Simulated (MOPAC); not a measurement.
# PM7 on LuCuTe2: a test of settings

Which settings matter? One reference run, then one change at a time; some changes are unwise on purpose.

Method: PM7, atoms fixed, no spin polarisation, in MOPAC 23.2.5.

2 further runs of the same task are left out: 1 that didn't finish, 1 set aside as unsound or not needed.

### 1 The system as given

It takes space group P-3m1 (No. 164, trigonal). The conventional cell has a = 4.193 Å, b = 4.193 Å, c = 6.633 Å, α = 90.00°, β = 90.00°, γ = 120.00°. Lu (site symmetry -3m) has 6 Te at 3.01 Å and 2 Cu at 3.32 Å as nearest neighbours. Cu (site symmetry -3m) is surrounded by 6 Te at 2.86 Å. Te (site symmetry 3m) is surrounded by 3 Cu at 2.86 Å and 3 Lu at 3.01 Å.

Structure file:

```
Lu Cu Te
1.0
     4.19328    0.00000    0.00000
    -2.09664    3.63149    0.00000
     0.00000    0.00000    6.63306
Lu Cu Te
1 1 2
Direct
  0.00000 0.00000 0.00000
  0.00000 0.00000 0.50000
  0.33333 0.66667 0.27078
  0.66667 0.33333 0.72922
```

The structure type (database structure) is imposed and need not be the compound's stable one.

### 2 The reference run

The gap of PM6 and PM7 is a difference of Hartree-Fock-like orbital energies, with no screening; it often comes out too large, and it hangs on the parameters.

run.mop

```
PM7 1SCF GRADIENTS AUX(PRECISION=6) THREADS=1
crystal as a cluster of 3x3x2 conventional cells

Lu 0.000000 1 0.000000 1 0.000000 1
Cu 0.000000 1 0.000000 1 3.316530 1
Te -0.000000 1 2.420991 1 1.796096 1
Te 2.096640 1 1.210495 1 4.836965 1
Lu 0.000000 1 0.000000 1 6.633061 1
Cu 0.000000 1 0.000000 1 9.949591 1
Te -0.000000 1 2.420991 1 8.429156 1
Te 2.096640 1 1.210495 1 11.470026 1
Lu -2.096640 1 3.631486 1 0.000000 1
Cu -2.096640 1 3.631486 1 3.316530 1
Te -2.096640 1 6.052477 1 1.796096 1
Te -0.000000 1 4.841982 1 4.836965 1
Lu -2.096640 1 3.631486 1 6.633061 1
Cu -2.096640 1 3.631486 1 9.949591 1
Te -2.096640 1 6.052477 1 8.429156 1
Te -0.000000 1 4.841982 1 11.470026 1
Lu -4.193279 1 7.262973 1 0.000000 1
Cu -4.193279 1 7.262973 1 3.316530 1
Te -4.193279 1 9.683964 1 1.796096 1
Te -2.096640 1 8.473468 1 4.836965 1
Lu -4.193279 1 7.262973 1 6.633061 1
Cu -4.193279 1 7.262973 1 9.949591 1
Te -4.193279 1 9.683964 1 8.429156 1
Te -2.096640 1 8.473468 1 11.470026 1
Lu 4.193279 1 0.000000 1 0.000000 1
Cu 4.193279 1 0.000000 1 3.316530 1
Te 4.193279 1 2.420991 1 1.796096 1
Te 6.289919 1 1.210495 1 4.836965 1
Lu 4.193279 1 0.000000 1 6.633061 1
Cu 4.193279 1 0.000000 1 9.949591 1
Te 4.193279 1 2.420991 1 8.429156 1
Te 6.289919 1 1.210495 1 11.470026 1
Lu 2.096640 1 3.631486 1 0.000000 1
Cu 2.096640 1 3.631486 1 3.316530 1
Te 2.096640 1 6.052477 1 1.796096 1
Te 4.193279 1 4.841982 1 4.836965 1
Lu 2.096640 1 3.631486 1 6.633061 1
Cu 2.096640 1 3.631486 1 9.949591 1
Te 2.096640 1 6.052477 1 8.429156 1
Te 4.193279 1 4.841982 1 11.470026 1
Lu -0.000000 1 7.262973 1 0.000000 1
Cu -0.000000 1 7.262973 1 3.316530 1
Te -0.000000 1 9.683964 1 1.796096 1
Te 2.096640 1 8.473468 1 4.836965 1
Lu -0.000000 1 7.262973 1 6.633061 1
Cu -0.000000 1 7.262973 1 9.949591 1
Te -0.000000 1 9.683964 1 8.429156 1
Te 2.096640 1 8.473468 1 11.470026 1
Lu 8.386559 1 0.000000 1 0.000000 1
Cu 8.386559 1 0.000000 1 3.316530 1
Te 8.386559 1 2.420991 1 1.796096 1
Te 10.483198 1 1.210495 1 4.836965 1
Lu 8.386559 1 0.000000 1 6.633061 1
Cu 8.386559 1 0.000000 1 9.949591 1
Te 8.386559 1 2.420991 1 8.429156 1
Te 10.483198 1 1.210495 1 11.470026 1
Lu 6.289919 1 3.631486 1 0.000000 1
Cu 6.289919 1 3.631486 1 3.316530 1
Te 6.289919 1 6.052477 1 1.796096 1
Te 8.386559 1 4.841982 1 4.836965 1
Lu 6.289919 1 3.631486 1 6.633061 1
Cu 6.289919 1 3.631486 1 9.949591 1
Te 6.289919 1 6.052477 1 8.429156 1
Te 8.386559 1 4.841982 1 11.470026 1
Lu 4.193279 1 7.262973 1 0.000000 1
Cu 4.193279 1 7.262973 1 3.316530 1
Te 4.193279 1 9.683964 1 1.796096 1
Te 6.289919 1 8.473468 1 4.836965 1
Lu 4.193279 1 7.262973 1 6.633061 1
Cu 4.193279 1 7.262973 1 9.949591 1
Te 4.193279 1 9.683964 1 8.429156 1
Te 6.289919 1 8.473468 1 11.470026 1
Tv 12.579838 1 0.000000 1 0.000000 1
Tv -6.289919 1 10.894459 1 0.000000 1
Tv 0.000000 1 0.000000 1 13.266122 1
```

Started as:

```bash
$ mopac run.mop
```

Output (excerpt; [...] marks lines left out):

```text
[...]
           Empirical Formula: Lu18 Cu18 Te36  =    72 atoms
[...]
     SCF FIELD WAS ACHIEVED
[...]
                                                       MOPAC v23.2.5 Linux
          FINAL HEAT OF FORMATION =     -13276.78901 KCAL/MOL =  -55550.08520 KJ/MOL
          H.o.F. per unit cell    =       -737.59939 KCAL, for 18 unit cells, unit cell = Lu1 Cu1 Te2
          GRADIENT NORM           =       1325.53098          =       156.21533 PER ATOM
          IONIZATION POTENTIAL    =          9.058463 EV
          HOMO LUMO ENERGIES (EV) =         -9.058 -4.753
          NO. OF FILLED LEVELS    =        234
          MOLECULAR WEIGHT        =       8886.8340         POINT GROUP:  C1
          VOLUME OF UNIT CELL     =       1818.129 CUBIC ANGSTROMS
          DENSITY                 =          8.117 GRAMS/CC
                              A   =         12.580 ANGSTROMS
                              B   =         12.580 ANGSTROMS
                              C   =         13.266 ANGSTROMS
[...]
                             CARTESIAN COORDINATES
   1   Lu        0.000000000     0.000000000     0.000000000
   2   Cu        0.000000000     0.000000000     3.316530000
   3   Te       -0.000000000     2.420991000     1.796096000
   4   Te        2.096640000     1.210495000     4.836965000
   5   Lu        0.000000000     0.000000000     6.633061000
   6   Cu        0.000000000     0.000000000     9.949591000
   7   Te       -0.000000000     2.420991000     8.429156000
   8   Te        2.096640000     1.210495000    11.470026000
   9   Lu       -2.096640000     3.631486000     0.000000000
  10   Cu       -2.096640000     3.631486000     3.316530000
  11   Te       -2.096640000     6.052477000     1.796096000
  12   Te       -0.000000000     4.841982000     4.836965000
  13   Lu       -2.096640000     3.631486000     6.633061000
[...]
              NET ATOMIC CHARGES AND DIPOLE CONTRIBUTIONS
  ATOM NO.   TYPE          CHARGE      No. of ELECS.   s-Pop       p-Pop       d-Pop
    1         Lu           0.597546        2.4025     0.69491     0.00006     1.70748
    2         Cu           0.586442       10.4136     0.38210     0.03162     9.99984
    3         Te          -0.591703        6.5917     1.68146     4.91024
    4         Te          -0.591580        6.5916     1.68147     4.91011
    5         Lu           0.597545        2.4025     0.69491     0.00006     1.70749
    6         Cu           0.586442       10.4136     0.38210     0.03162     9.99984
    7         Te          -0.591716        6.5917     1.68146     4.91025
    8         Te          -0.591568        6.5916     1.68147     4.91010
    9         Lu           0.597509        2.4025     0.69489     0.00006     1.70754
   10         Cu           0.586439       10.4136     0.38210     0.03161     9.99984
   11         Te          -0.592289        6.5923     1.68145     4.91084
   12         Te          -0.592323        6.5923     1.68146     4.91087
[...]
 * JOB ENDED NORMALLY *
[...]
```

Wall time 19 s (1 thread of AMD EPYC 9R14 (Zen 4), shared host); peak memory 0.06 GiB.

Gap 4.30 eV. The 72 atoms of the cluster fold only a few k-points onto the zone centre, so gap and energy may not be converged in the cluster's size. The state is unphysical (a heat of formation of -184 kcal/mol an atom), so these numbers say nothing of the crystal.

### 3 Change: method = PM3

Edit run.mop of step 2 so:

```diff
@@ -1,2 +1,2 @@
-PM7 1SCF GRADIENTS AUX(PRECISION=6) THREADS=1
+PM3 1SCF GRADIENTS AUX(PRECISION=6) THREADS=1
 crystal as a cluster of 3x3x2 conventional cells
```

Started as:

```bash
$ mopac run.mop
```

Output:

```text
[... start of the log left out ...]
    65        Lu          4.1933      7.2630      0.0000
    66        Cu          4.1933      7.2630      3.3165
    67        Te          4.1933      9.6840      1.7961
    68        Te          6.2899      8.4735      4.8370
    69        Lu          4.1933      7.2630      6.6331
    70        Cu          4.1933      7.2630      9.9496
    71        Te          4.1933      9.6840      8.4292
    72        Te          6.2899      8.4735     11.4700

 DATA ARE NOT AVAILABLE FOR ELEMENT NO. 29
 Te: (PM3): J. J. P. STEWART, J. COMP. CHEM. 12, 320-341 (1991).
 Lu: (PM3): R.O. FREIRE, ET AL, J. PHYS. CHEM. A 110 (17) (2006) 5897.

          SOME ELEMENTS HAVE BEEN SPECIFIED FOR WHICH
          NO PARAMETERS ARE AVAILABLE.  CALCULATION STOPPED.

          Parameters for some elements are missing

           Empirical Formula: Lu18 Cu18 Te36  =    72 atoms

 ******************************************************************************
 *                                                                            *
 *     Error and normal termination messages reported in this calculation     *
 *                                                                            *
 * Parameters for some elements are missing                                   *
 * JOB ENDED NORMALLY                                                         *
 *                                                                            *
 ******************************************************************************

 TOTAL JOB TIME:             0.00 SECONDS

 == MOPAC DONE ==
```

It took 0.07 s on 1 thread of AMD EPYC 9R14 (Zen 4), shared host; peak memory 0.012 GiB.

The program refused the job: «Parameters for some elements are missing».

### 4 Change: CUTOFP = 40

Edit run.mop of step 3 so:

```diff
@@ -1,2 +1,2 @@
-PM3 1SCF GRADIENTS AUX(PRECISION=6) THREADS=1
+PM7 1SCF CUTOFP=40 GRADIENTS AUX(PRECISION=6) THREADS=1
 crystal as a cluster of 3x3x2 conventional cells
```

Started as:

```bash
$ mopac run.mop
```

Output (excerpt; [...] marks lines left out):

```text
[...]
           Empirical Formula: Lu18 Cu18 Te36  =    72 atoms
[...]
     SCF FIELD WAS ACHIEVED
[...]
                                                       MOPAC v23.2.5 Linux
          FINAL HEAT OF FORMATION =     -13276.18668 KCAL/MOL =  -55547.56506 KJ/MOL
          H.o.F. per unit cell    =       -737.56593 KCAL, for 18 unit cells, unit cell = Lu1 Cu1 Te2
          GRADIENT NORM           =       1322.31158          =       155.83592 PER ATOM
          IONIZATION POTENTIAL    =          9.060798 EV
          HOMO LUMO ENERGIES (EV) =         -9.061 -4.757
          NO. OF FILLED LEVELS    =        234
          MOLECULAR WEIGHT        =       8886.8340         POINT GROUP:  C1
          VOLUME OF UNIT CELL     =       1818.129 CUBIC ANGSTROMS
          DENSITY                 =          8.117 GRAMS/CC
                              A   =         12.580 ANGSTROMS
                              B   =         12.580 ANGSTROMS
                              C   =         13.266 ANGSTROMS
[...]
              NET ATOMIC CHARGES AND DIPOLE CONTRIBUTIONS
  ATOM NO.   TYPE          CHARGE      No. of ELECS.   s-Pop       p-Pop       d-Pop
    1         Lu           0.597081        2.4029     0.69497     0.00006     1.70789
    2         Cu           0.586451       10.4135     0.38209     0.03162     9.99984
    3         Te          -0.591470        6.5915     1.68146     4.91001
    4         Te          -0.591349        6.5913     1.68147     4.90988
    5         Lu           0.597080        2.4029     0.69497     0.00006     1.70789
    6         Cu           0.586450       10.4135     0.38209     0.03162     9.99984
    7         Te          -0.591482        6.5915     1.68146     4.91002
    8         Te          -0.591338        6.5913     1.68147     4.90987
    9         Lu           0.597043        2.4030     0.69495     0.00006     1.70795
   10         Cu           0.586447       10.4136     0.38209     0.03161     9.99984
   11         Te          -0.592061        6.5921     1.68145     4.91061
   12         Te          -0.592101        6.5921     1.68145     4.91065
[...]
 * JOB ENDED NORMALLY *
[...]
```

It took 20 s on 1 thread of AMD EPYC 9R14 (Zen 4), shared host; peak memory 0.063 GiB.

Against the reference run the gap moves by 0.00 eV and the energy by +0.4 meV/atom. The state is unphysical (a heat of formation of -184 kcal/mol an atom), so these numbers say nothing of the crystal.

### 5 Change: method = MNDO

Edit run.mop of step 4 so:

```diff
@@ -1,2 +1,2 @@
-PM7 1SCF CUTOFP=40 GRADIENTS AUX(PRECISION=6) THREADS=1
+MNDO 1SCF GRADIENTS AUX(PRECISION=6) THREADS=1
 crystal as a cluster of 3x3x2 conventional cells
```

Started as:

```bash
$ mopac run.mop
```

Output:

```text
[... start of the log left out ...]
    68        Te          6.2899      8.4735      4.8370
    69        Lu          4.1933      7.2630      6.6331
    70        Cu          4.1933      7.2630      9.9496
    71        Te          4.1933      9.6840      8.4292
    72        Te          6.2899      8.4735     11.4700

 DATA ARE NOT AVAILABLE FOR ELEMENT NO. 29
 Te: (MNDO): J. J. P. STEWART, J. MOL. MOD., 10, 155-164 (2004)
 DATA ARE NOT AVAILABLE FOR ELEMENT NO. 71
  (Parameters are available if AM1 SPARKLE is used)
  (Parameters are available if PM3 SPARKLE is used)
  (Parameters are available if PM6 SPARKLE is used)

          SOME ELEMENTS HAVE BEEN SPECIFIED FOR WHICH
          NO PARAMETERS ARE AVAILABLE.  CALCULATION STOPPED.

          Parameters for some elements are missing

           Empirical Formula: Lu18 Cu18 Te36  =    72 atoms

 ******************************************************************************
 *                                                                            *
 *     Error and normal termination messages reported in this calculation     *
 *                                                                            *
 * Parameters for some elements are missing                                   *
 * JOB ENDED NORMALLY                                                         *
 *                                                                            *
 ******************************************************************************

 TOTAL JOB TIME:             0.01 SECONDS

 == MOPAC DONE ==
```

It took 0.07 s on 1 thread of AMD EPYC 9R14 (Zen 4), shared host; peak memory 0.012 GiB.

The program refused the job: «Parameters for some elements are missing».

### 6 Change: method = MNDOD

Edit run.mop of step 5 so:

```diff
@@ -1,2 +1,2 @@
-MNDO 1SCF GRADIENTS AUX(PRECISION=6) THREADS=1
+MNDOD 1SCF GRADIENTS AUX(PRECISION=6) THREADS=1
 crystal as a cluster of 3x3x2 conventional cells
```

Started as:

```bash
$ mopac run.mop
```

Output:

```text
[... start of the log left out ...]
    68        Te          6.2899      8.4735      4.8370
    69        Lu          4.1933      7.2630      6.6331
    70        Cu          4.1933      7.2630      9.9496
    71        Te          4.1933      9.6840      8.4292
    72        Te          6.2899      8.4735     11.4700

 DATA ARE NOT AVAILABLE FOR ELEMENT NO. 29
 DATA ARE NOT AVAILABLE FOR ELEMENT NO. 52
 DATA ARE NOT AVAILABLE FOR ELEMENT NO. 71
  (Parameters are available if AM1 SPARKLE is used)
  (Parameters are available if PM3 SPARKLE is used)
  (Parameters are available if PM6 SPARKLE is used)

          SOME ELEMENTS HAVE BEEN SPECIFIED FOR WHICH
          NO PARAMETERS ARE AVAILABLE.  CALCULATION STOPPED.

          Parameters for some elements are missing

           Empirical Formula: Lu18 Cu18 Te36  =    72 atoms

 ******************************************************************************
 *                                                                            *
 *     Error and normal termination messages reported in this calculation     *
 *                                                                            *
 * Parameters for some elements are missing                                   *
 * JOB ENDED NORMALLY                                                         *
 *                                                                            *
 ******************************************************************************

 TOTAL JOB TIME:             0.01 SECONDS

 == MOPAC DONE ==
```

It took 0.06 s on 1 thread of AMD EPYC 9R14 (Zen 4), shared host; peak memory 0.012 GiB.

The program refused the job: «Parameters for some elements are missing».

### 7 Change: CHARGE = 2

Edit run.mop of step 6 so:

```diff
@@ -1,2 +1,2 @@
-MNDOD 1SCF GRADIENTS AUX(PRECISION=6) THREADS=1
+PM7 1SCF CHARGE=2 GRADIENTS AUX(PRECISION=6) THREADS=1
 crystal as a cluster of 3x3x2 conventional cells
```

Started as:

```bash
$ mopac run.mop
```

Output:

```text
[... start of the log left out ...]
                              PM7 CALCULATION RESULTS

 *******************************************************************************
 *  PM7        - The PM7 Hamiltonian to be used
 *
 *
 *
 *                 CHARGE ON SYSTEM = +2
 *
 *
 *

          INFINITE SYSTEMS MUST HAVE A ZERO CHARGE ON THE UNIT CELL

          Unit cell has a charge. Correct fault and re-submit
 *
 *  Errors detected in keywords.  Job stopped here to avoid wasting time.
 *
 *******************************************************************************

 ******************************************************************************
 *                                                                            *
 *     Error and normal termination messages reported in this calculation     *
 *                                                                            *
 * Unit cell has a charge. Correct fault and re-submit                        *
 * JOB ENDED NORMALLY                                                         *
 *                                                                            *
 ******************************************************************************

 TOTAL JOB TIME:             0.00 SECONDS

 == MOPAC DONE ==
```

It took 0.06 s on 1 thread of AMD EPYC 9R14 (Zen 4), shared host; peak memory 0.012 GiB.

The program refused the job: «Unit cell has a charge. Correct fault and re-submit».

### 8 Change: cluster = 1x1x1

run.mop

```
PM7 1SCF GRADIENTS AUX(PRECISION=6) THREADS=1
crystal as a cluster of 1x1x1 conventional cells

Lu 0.000000 1 0.000000 1 0.000000 1
Cu 0.000000 1 0.000000 1 3.316530 1
Te -0.000000 1 2.420991 1 1.796096 1
Te 2.096640 1 1.210495 1 4.836965 1
Tv 4.193279 1 0.000000 1 0.000000 1
Tv -2.096640 1 3.631486 1 0.000000 1
Tv 0.000000 1 0.000000 1 6.633061 1
```

Started as:

```bash
$ mopac run.mop
```

Output:

```text
[... start of the log left out ...]
     2        Cu          0.0000      0.0000      3.3165
     3        Te         -0.0000      2.4210      1.7961
     4        Te          2.0966      1.2105      4.8370

 General Reference for PM7:
 "Optimization of Parameters for Semiempirical Methods VI: More Modifications to the
 NDDO Approximations and Re-optimization of Parameters", J. J. P. Stewart, J. Mol. Mod., 1:32, 19 (2013)

           Empirical Formula: Lu Cu Te2  =     4 atoms

          Translation vector length 1:    4.193 Angstroms
          Translation vector length 2:    4.193 Angstroms
          Translation vector length 3:    6.633 Angstroms

          Distance between faces 2 and 3 is unreasonably small: 3.631 Angstroms, min: 4.000
          Distance between faces 1 and 3 is unreasonably small: 3.631 Angstroms, min: 4.000

          One or more translation vectors are unreasonably small
          To over-ride this safety check, add keyword 'GEO-OK'

 ******************************************************************************
 *                                                                            *
 *     Error and normal termination messages reported in this calculation     *
 *                                                                            *
 * One or more translation vectors are unreasonably small                     *
 * JOB ENDED NORMALLY                                                         *
 *                                                                            *
 ******************************************************************************

 TOTAL JOB TIME:             0.00 SECONDS

 == MOPAC DONE ==
```

It took 0.05 s on 1 thread of AMD EPYC 9R14 (Zen 4), shared host; peak memory 0.012 GiB.

The program refused the job.

### 9 What moved

| change | ends | gap (eV) | energy (meV/atom) | pressure (GPa) | time |
| --- | --- | --- | --- | --- | --- |
| none | converged | 4.30 | 0 | – | 19 s |
| method = PM3 | refused | – | – | – | 0.07 s |
| CUTOFP = 40 | converged | 0.00 | +0.4 | – | 20 s |
| method = MNDO | refused | – | – | – | 0.07 s |
| method = MNDOD | refused | – | – | – | 0.06 s |
| CHARGE = 2 | refused | – | – | – | 0.06 s |
| cluster = 1x1x1 | refused | – | – | – | 0.05 s |

The first row holds values, the others changes from it. Keys are the program's: temperature in eV (tblite) or K (CP2K), cutoffs in Ry, CUTOFP in Å. The numerical settings tried leave the energy within 0.5 meV/atom. 5 of the 6 changes gave no result. The reference state itself is unphysical, so no row gives a property of the crystal; the table shows only how the method answers to its settings.
